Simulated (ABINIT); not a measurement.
# MnPd (Pm-3m) in ABINIT: a series of runs, part 2 of 2

ABINIT 10.8.3 (patched build).

### 4 Band structure, BLYP, collinear spin, ferromagnetic start

Input file run.abi:

```
ndtset 2

pp_dirpath "./"
pseudos "Pd.GGA_PBE-JTH.xml, Mn.GGA_PBE-JTH.xml"

acell 3.11012508 3.11012508 3.11012508 Angstrom
rprim
     1.0000000000     0.0000000000     0.0000000000
     0.0000000000     1.0000000000     0.0000000000
     0.0000000000     0.0000000000     1.0000000000
ntypat 2
znucl 46 25
natom 2
typat 1 2
xred
     0.5000000000     0.5000000000     0.5000000000
     0.0000000000     0.0000000000     0.0000000000

ecut 31.0
pawecutdg 53.0
pawxcdev 0

ixc -106131

occopt 3
tsmear 0.00183747

nsppol 2
spinat
     0.0000000000     0.0000000000     0.0000000000
     0.0000000000     0.0000000000     4.0000000000

nstep 100

iomode 3
prtwf 0
prteig 0
prtebands 0
prtden1 1
prtvha1 1
prtvclmb1 1
prtpot1 1

kptopt1 1
ngkpt1 7 7 7
nshiftk1 1
shiftk1 0.0 0.0 0.0
nband1 22
tolvrs1 1.0e-9

iscf2 -2
getden2 1
nband2 28
nbdbuf2 4
tolwfr2 1.0e-11
kptopt2 -5
ndivsm2 6
prteig2 1
prtvol2 -3
kptbounds2
     0.0000000000     0.0000000000     0.0000000000
     0.0000000000     0.5000000000     0.0000000000
     0.5000000000     0.5000000000     0.0000000000
     0.0000000000     0.0000000000     0.0000000000
     0.5000000000     0.5000000000     0.5000000000
     0.0000000000     0.5000000000     0.0000000000
```

Potentials or basis: JTH PAW PBE v2.0.

Started as:

```bash
$ abinit run.abi > log 2>&1
```

run.abo:

```text
.Version 10.8.3 of ABINIT
 DATASET    1 : space group Pm -3 m (#221); Bravais cP (primitive cubic)
================================================================================
 Values of the parameters that define the memory need for DATASET  1.
     intxc =       0    ionmov =       0      iscf =      17    lmnmax =      18
     lnmax =       6     mgfft =      30  mpssoang =       3    mqgrid =    3001
     natom =       2  nloc_mem =       2    nspden =       2   nspinor =       1
    nsppol =       2      nsym =      48    n1xccc =       1    ntypat =       2
    occopt =       3   xclevel =       2
       mpw =        1692          nfft =       27000          nkpt =          20
 PAW method is used; the additional fine FFT grid is defined by:
   mgfftf=        40    nfftf =     64000
================================================================================
================================================================================

 DATASET    2 : space group Pm -3 m (#221); Bravais cP (primitive cubic)
================================================================================
 Values of the parameters that define the memory need for DATASET  2.
     intxc =       0    ionmov =       0      iscf =      -2    lmnmax =      18
     lnmax =       6     mgfft =      30  mpssoang =       3    mqgrid =    3001
     natom =       2  nloc_mem =       2    nspden =       2   nspinor =       1
    nsppol =       2      nsym =      48    n1xccc =       1    ntypat =       2
    occopt =       3   xclevel =       2
       mpw =        1704          nfft =       27000          nkpt =          39
 PAW method is used; the additional fine FFT grid is defined by:
   mgfftf=        40    nfftf =     64000
================================================================================
================================================================================
[... 1369 lines left out ...]
 kpt#  38, nband= 28, wtk=  1.00000, kpt=  0.0625  0.5000  0.0625 (reduced coord)
  -2.72843   -2.44493   -1.46995   -1.46779   -1.46778   -1.30485   -1.30323   -1.30321
   0.20650    0.23980    0.24485    0.26867    0.28800    0.29776    0.37558    0.38466
   0.40716    0.41650    0.43936    0.47837    0.88549    0.89328    0.90057    0.90244
   1.00082    1.01620    1.03559    1.04094
 kpt#  39, nband= 28, wtk=  1.00000, kpt=  0.0000  0.5000  0.0000 (reduced coord)
  -2.72844   -2.44494   -1.46995   -1.46770   -1.46770   -1.30488   -1.30318   -1.30318
   0.20275    0.23828    0.25769    0.27200    0.27200    0.30315    0.37802    0.37993
   0.40705    0.40705    0.43741    0.47802    0.92714    0.92714    0.93652    0.95356
   0.95356    0.96520    0.98879    1.01752
 Eigenvalues (hartree) for nkpt=  39  k points, SPIN DOWN:
 kpt#   1, nband= 28, wtk=  1.00000, kpt=  0.0000  0.0000  0.0000 (reduced coord)
  -2.74167   -2.59888   -1.48160   -1.48160   -1.48160   -1.45197   -1.45197   -1.45197
   0.08981    0.18276    0.18276    0.25856    0.25856    0.25856    0.31347    0.31347
   0.34905    0.34905    0.34905    0.66441    0.66441    0.66441    0.91080    0.91080
   0.94277    1.09707    1.09707    1.09707
 kpt#   2, nband= 28, wtk=  1.00000, kpt=  0.0000  0.0833  0.0000 (reduced coord)
  -2.74167   -2.59887   -1.48170   -1.48156   -1.48156   -1.45210   -1.45201   -1.45201
   0.09446    0.18466    0.18527    0.25845    0.25845    0.25994    0.31123    0.31434
   0.34474    0.34474    0.34742    0.63675    0.67401    0.67401    0.90946    0.91966
   0.96647    1.08652    1.09921    1.09921
 kpt#   3, nband= 28, wtk=  1.00000, kpt=  0.0000  0.1667  0.0000 (reduced coord)
  -2.74164   -2.59886   -1.48197   -1.48142   -1.48142   -1.45245   -1.45210   -1.45210
   0.10804    0.19023    0.19226    0.25830    0.25830    0.26397    0.30471    0.31684
   0.33359    0.33359    0.34269    0.57763    0.70097    0.70097    0.90562    0.92085
   1.03994    1.06424    1.09938    1.09938
 kpt#   4, nband= 28, wtk=  1.00000, kpt=  0.0000  0.2500  0.0000 (reduced coord)
  -2.74161   -2.59884   -1.48233   -1.48124   -1.48124   -1.45292   -1.45223   -1.45223
[... 164 lines left out ...]
  -2.74151   -2.59878   -1.48326   -1.48142   -1.48114   -1.45353   -1.45266   -1.45239
   0.20376    0.20641    0.23044    0.23841    0.25812    0.26615    0.28851    0.29679
   0.32432    0.32512    0.36913    0.37769    0.80082    0.80331    0.81308    0.83429
   1.02522    1.02825    1.07460    1.07734
 kpt#  38, nband= 28, wtk=  1.00000, kpt=  0.0625  0.5000  0.0625 (reduced coord)
  -2.74154   -2.59880   -1.48312   -1.48103   -1.48094   -1.45376   -1.45254   -1.45245
   0.19676    0.21400    0.22936    0.24958    0.26359    0.27373    0.27558    0.29228
   0.31115    0.31582    0.35662    0.36732    0.84702    0.85770    0.86941    0.87875
   0.96228    0.99042    1.01108    1.03559
 kpt#  39, nband= 28, wtk=  1.00000, kpt=  0.0000  0.5000  0.0000 (reduced coord)
  -2.74155   -2.59881   -1.48306   -1.48087   -1.48087   -1.45386   -1.45249   -1.45249
   0.19422    0.21772    0.22911    0.26179    0.26272    0.26272    0.29059    0.29059
   0.29398    0.30981    0.35411    0.36513    0.88738    0.90080    0.90080    0.91642
   0.91642    0.94598    0.96158    1.01514

== END DATASET(S) ==============================================================
================================================================================

 -outvars: echo values of variables after computation  --------
            acell      5.8772846185E+00  5.8772846185E+00  5.8772846185E+00 Bohr
           etotal1    -2.3356070890E+02
            fcart1    -0.0000000000E+00 -0.0000000000E+00 -0.0000000000E+00
                      -0.0000000000E+00 -0.0000000000E+00 -0.0000000000E+00
           strten1    -3.0154803256E-04 -3.0154803256E-04 -3.0154803256E-04
                       0.0000000000E+00  0.0000000000E+00  0.0000000000E+00
           xangst      1.5550625400E+00  1.5550625400E+00  1.5550625400E+00
                       0.0000000000E+00  0.0000000000E+00  0.0000000000E+00
             xred      5.0000000000E-01  5.0000000000E-01  5.0000000000E-01
                       0.0000000000E+00  0.0000000000E+00  0.0000000000E+00
 Calculation completed.
```

Results:

```
Free energy                                           : -6355.5107 eV
Pressure                                              : 8.9 GPa
Band gap on the k mesh                                : none (metal or under the smearing width)
Net moment                                            : -4.47 μB per cell
Site moments                                          : Pd -0.41; Mn -3.81 μB
Valence electrons inside the program's atomic spheres : Pd 16.99; Mn 13.12
```

Levels at the corners of the path, in eV from the Fermi level:
Spin up:
| point | band 11 | band 12 | band 13 | band 14 | band 15 | band 16 | band 17 | band 18 |
| --- | --- | --- | --- | --- | --- | --- | --- | --- |
| Γ | -4.65 | -2.51 | -2.51 | -2.51 | 1.04 | 1.04 | 2.07 | 2.07 |
| X | -3.36 | -2.97 | -2.97 | -2.12 | -0.08 | -0.03 | 0.71 | 0.71 |
| M | -3.44 | -3.44 | -1.37 | -0.10 | 0.54 | 0.54 | 1.35 | 2.19 |
| Γ | -4.65 | -2.51 | -2.51 | -2.51 | 1.04 | 1.04 | 2.07 | 2.07 |
| R | -4.26 | -1.33 | -1.33 | -0.92 | -0.92 | -0.92 | 2.31 | 2.31 |
| X | -3.36 | -2.97 | -2.97 | -2.12 | -0.08 | -0.03 | 0.71 | 0.71 |
Spin down:
| point | band 17 | band 18 | band 19 | band 20 | band 21 | band 22 |
| --- | --- | --- | --- | --- | --- | --- |
| Γ | -0.87 | -0.87 | -0.87 | 7.71 | 7.71 | 7.71 |
| X | -2.37 | -1.94 | -0.73 | -0.43 | 13.78 | 14.14 |
| M | -0.60 | -0.60 | 0.17 | 0.17 | 5.46 | 5.99 |
| Γ | -0.87 | -0.87 | -0.87 | 7.71 | 7.71 | 7.71 |
| R | -1.60 | -1.60 | 6.72 | 7.09 | 7.09 | 7.09 |
| X | -2.37 | -1.94 | -0.73 | -0.43 | 13.78 | 14.14 |

Caveat: the PAW data sets were made with another functional, which shifts forces and pressure a little.

### 5 Band structure, AM05, collinear spin, ferromagnetic start

Changes to run.abi since step 4:

```diff
@@ -22,3 +22,3 @@
 
-ixc -106131
+ixc -120135
```

Started as:

```bash
$ abinit run.abi > log 2>&1
```

Hardware: 1 thread of Arm Neoverse V1, shared host.

Results (log left out):

```
Free energy                                           : -6353.1546 eV
Pressure                                              : -5.3 GPa
Band gap on the k mesh                                : none (metal or under the smearing width)
Net moment                                            : -4.53 μB per cell
Site moments                                          : Pd -0.41; Mn -3.84 μB
Valence electrons inside the program's atomic spheres : Pd 16.94; Mn 13.07
```

Levels at the corners of the path, in eV from the Fermi level:
Spin up:
| point | band 12 | band 13 | band 14 | band 15 | band 16 | band 17 |
| --- | --- | --- | --- | --- | --- | --- |
| Γ | -2.47 | -2.47 | -2.47 | 1.06 | 1.06 | 2.23 |
| X | -2.96 | -2.96 | -2.10 | -0.10 | -0.05 | 0.85 |
| M | -3.41 | -1.39 | -0.02 | 0.32 | 0.32 | 1.39 |
| Γ | -2.47 | -2.47 | -2.47 | 1.06 | 1.06 | 2.23 |
| R | -1.34 | -1.34 | -0.86 | -0.86 | -0.86 | 2.41 |
| X | -2.96 | -2.96 | -2.10 | -0.10 | -0.05 | 0.85 |
Spin down:
```tsv
point	band 16	band 17	band 18	band 19	band 20	band 21	band 22	band 23
Γ	-1.88	-0.92	-0.92	-0.92	7.40	7.40	7.40	13.87
X	-2.57	-2.38	-2.03	-0.84	-0.52	13.21	13.83	13.83
M	-1.67	-0.65	-0.65	-0.29	-0.29	5.33	5.87	14.07
Γ	-1.88	-0.92	-0.92	-0.92	7.40	7.40	7.40	13.87
R	-1.69	-1.64	-1.64	6.69	6.71	6.71	6.71	7.45
X	-2.57	-2.38	-2.03	-0.84	-0.52	13.21	13.83	13.83
```

Caveat: the PAW data sets were made with another functional, which shifts forces and pressure a little.

### 6 Band structure, revPBE, collinear spin, ferromagnetic start

Changes to run.abi since step 5:

```diff
@@ -22,3 +22,3 @@
 
-ixc -120135
+ixc 14
```

Potentials or basis: JTH PAW PBE v2.0.

Started as:

```bash
$ abinit run.abi > log 2>&1
```

The run converged. Its results:

| Item | Value |
| --- | --- |
| Free energy | -6353.6977 eV |
| Pressure | 5.1 GPa |
| Band gap on the k mesh | none (metal or under the smearing width) |
| Net moment | 4.53 μB per cell |
| Site moments | Pd +0.40; Mn +3.88 μB |
| Valence electrons inside the program's atomic spheres | Pd 16.96; Mn 13.07 |

Levels at the corners of the path, in eV from the Fermi level:
Spin up:
```csv
point,band 16,band 17,band 18,band 19,band 20,band 21,band 22,band 23
Γ,-1.98,-1.00,-1.00,-1.00,7.46,7.46,7.46,13.89
X,-2.66,-2.41,-2.13,-0.93,-0.53,13.23,13.94,13.94
M,-1.79,-0.73,-0.73,-0.21,-0.21,5.40,5.79,14.14
Γ,-1.98,-1.00,-1.00,-1.00,7.46,7.46,7.46,13.89
R,-1.78,-1.75,-1.75,6.61,6.84,6.84,6.84,7.41
X,-2.66,-2.41,-2.13,-0.93,-0.53,13.23,13.94,13.94
```
Spin down:
```tsv
point	band 12	band 13	band 14	band 15	band 16	band 17
Γ	-2.53	-2.53	-2.53	1.16	1.16	2.23
X	-3.02	-3.02	-2.16	-0.13	0.08	0.86
M	-3.47	-1.41	-0.03	0.28	0.28	1.49
Γ	-2.53	-2.53	-2.53	1.16	1.16	2.23
R	-1.36	-1.36	-0.88	-0.88	-0.88	2.51
X	-3.02	-3.02	-2.16	-0.13	0.08	0.86
```

Caveat: the PAW data sets were made with another functional, which shifts forces and pressure a little.

### 7 The runs side by side

```csv
level,gap on the mesh (eV),pressure (GPa),moment (μB)
PBEsol,none,-5.1,4.53
RPBE,none,6.3,4.53
BLYP,none,8.9,4.47
AM05,none,-5.3,4.53
revPBE,none,5.1,4.53
```

Alike in all rows: task band structure; potentials or basis JTH PAW PBE v2.0; spin collinear, ferromagnetic start; cell as given; k mesh 7 × 7 × 7; cutoff (eV) 844; smearing fermi-dirac 0.05 eV.

Every run on the cell as given and a fine mesh finds a metal. The pressure there spans -5.3 GPa (AM05) to 8.9 GPa (BLYP); a positive pressure means that this level wants a larger cell, a negative one a smaller.

Caveats: the PAW data sets were made with another functional, which shifts forces and pressure a little.

Total energies depend on the potentials used, so only differences within one code and one set of settings carry meaning.
